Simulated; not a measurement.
## ZrHg (P4/mmm), one atom moved over a plane

Computed with DFT r2SCAN, scalar-relativistic, plane waves, PAW. The runs took a 500 eV cutoff, a Γ-centred 16×16×12 mesh and Gaussian smearing (0.15 eV). Spin–orbit coupling is left out, which can shift energies with elements as heavy as these. No spin polarisation. Energies are free energies at this smearing, counted from the undisturbed cell; pressure is positive in compression.

Reference structure (as given, not relaxed at this level; it stands at 3.1 GPa, and it needn't be the usual structure):

```yaml
crystal:
  lattice:
    - [3.14700, 0.00000, 0.00000]
    - [0.00000, 3.14700, 0.00000]
    - [0.00000, 0.00000, 4.17000]
  atoms:
    - { symbol: Zr, position: [0.50000, 0.50000, 0.50000] }
    - { symbol: Hg, position: [0.00000, 0.00000, 0.00000] }
```

Atom 2 (Hg) is moved by p along (0.707, 0.707, 0.000) and q along (0.000, 0.000, 1.000) (Å), all else fixed. Points are written (p, q).

Energy above the undisturbed cell in eV/cell (a dash: not computed):

```csv
p \ q,-0.450,-0.225,0.000,0.225,0.450
-0.450,1.33,0.58,0.36,0.58,1.33
-0.225,0.81,?,0.08,?,0.81
0.000,0.65,?,0.00,?,0.65
0.225,0.81,?,0.08,?,0.81
0.450,1.33,0.58,0.36,0.58,1.33
```

(1) Fill in the withheld energies.

Answers

(1) (-0.225, -0.225): 0.25; (-0.225, 0.225): 0.25; (0.000, -0.225): 0.15; (0.000, 0.225): 0.15; (0.225, -0.225): 0.25; (0.225, 0.225): 0.25.

Timing: 9 of the runs behind this (r2SCAN single point; inputs of 2 atoms) needed 27 s to 2.5 min of wall time each (median 99 s), on one thread of Arm Neoverse V1. Launch command: `dft run input.yaml --threads 1 --pin off --max-ram 2560MiB --backend cpu --events-out ev --progress --plain --runs-dir out`. The hosts were shared, so the times are rough. The program was a development build.
